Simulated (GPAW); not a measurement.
Crystal: Al.

```xyz
2
Lattice="2.8125 0.0000 0.0000 -1.4062 2.4357 0.0000 0.0000 0.0000 4.8669" Properties=species:S:1:pos:R:3 pbc="T T T"
Al    0.0000    1.6238    1.2167
Al    1.4062    0.8119    3.6501
```

This isn't the form of Al at room conditions, which is fcc.

- Program: GPAW 26.7.0
- Task: relaxation of cell and atoms
- Functional: PBEsol
- Dispersion: D4
- Potentials or basis: PAW data sets generated in the run's folder for this functional
- Cutoff: 600 eV
- Basis: pw
- k mesh: 11 × 11 × 6
- Occupations: fermi-dirac, width 0.05 eV
- Spin: no spin polarisation

At the start: pressure -3.0 GPa; volume 16.67 Å³/atom.

Q: Where does the relaxation end?

A: Over 6 steps the energy falls by 16.9 meV/atom and the volume is 15.95 Å³/atom (-4.3 %); space group P6_3/mmc (No. 194, to 0.05 Å).

The path:
```
step  energy change (eV)  largest force (eV/Å)  pressure (GPa)  volume (Å³)
   1              0.0000                0.0000           -3.00        33.34
   2             -0.0060                0.0000           -2.56        33.12
   3             -0.0289                0.0000            1.03        31.60
   4             -0.0305                0.0000            1.25        31.51
   5             -0.0332                0.0000            0.75        31.68
   6             -0.0338                0.0000            0.12        31.91
```

Final structure:
```cif
data_structure
_symmetry_space_group_name_H-M 'P 1'
_symmetry_Int_Tables_number 1
_cell_length_a 2.8144
_cell_length_b 2.8144
_cell_length_c 4.6513
_cell_angle_alpha 90.000
_cell_angle_beta 90.000
_cell_angle_gamma 120.000
_cell_volume 31.91
loop_
_atom_site_label
_atom_site_type_symbol
_atom_site_fract_x
_atom_site_fract_y
_atom_site_fract_z
_atom_site_occupancy
Al1 Al 0.33333 0.66667 0.25000 1
Al2 Al 0.66667 0.33333 0.75000 1
```

Caveat: the real-space grid changes only in steps as the cell moves; pairwise dispersion overbinds metals, which lowers pressure and volume.

Timing: the PBEsol+D4 cell relaxation behind this (2 atoms in its input) took 40 s (wall time) on one thread of Intel Xeon 6975P-C (Granite Rapids). The host was shared, so the time is rough.
